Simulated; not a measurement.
Crystal: Mo2N.

```
CELL_PARAMETERS angstrom
-2.10000 2.10000 4.00000
2.10000 -2.10000 4.00000
2.10000 2.10000 -4.00000
ATOMIC_POSITIONS crystal
Mo 0.74200 0.74200 0.00000
Mo 0.49200 0.99200 0.50000
Mo 0.00800 0.50800 0.50000
Mo 0.25800 0.25800 0.00000
N 0.75000 0.25000 0.50000
N 0.00000 0.00000 0.00000
```

Base run:

```yaml
Program: an electronic-structure code
Functional: r2SCAN
Potentials_or_basis: built-in PAW
Cutoff: "500 eV (not typed: the program's choice for these potentials)"
k_mesh: 9 × 9 × 9
Occupations: fermi-dirac, width 0.05 eV
Spin: no spin polarisation
Hubbard_terms: Mo d U = 8 eV
```

Its results: band gap on the k mesh none (metal or under the smearing width); pressure 37.4 GPa; largest force 2.268 eV/Å.

Problem. The run is repeated on the same cell with these changes: hubbard terms from Mo d U = 8 eV to Mo d U = 3 eV. What comes out?

Solution. Band gap on the k mesh none (metal or under the smearing width); pressure 8.4 GPa; largest force 0.788 eV/Å.

Caveats: U without spin polarisation on a metal has little footing; the PAW data sets come from PBE, with cores solved anew for the run's functional, which leaves a small shift of forces and pressure; the pressure on the cell as given is tens of GPa (some runs); forces of over 1 eV/Å show positions far from the minimum, so gaps and moduli don't describe the material at rest (some runs).

Of two timed runs behind this (inputs of 6 atoms), the shorter needed 56 s of wall time and the longer 3.3 min, on 2 threads of Arm Neoverse V1. Launch command: `dft run input.yaml --threads 2 --pin off --max-ram 5632MiB --backend cpu --events-out ev --progress --plain --runs-dir out`. The hosts were shared with other jobs. The program was a development build.
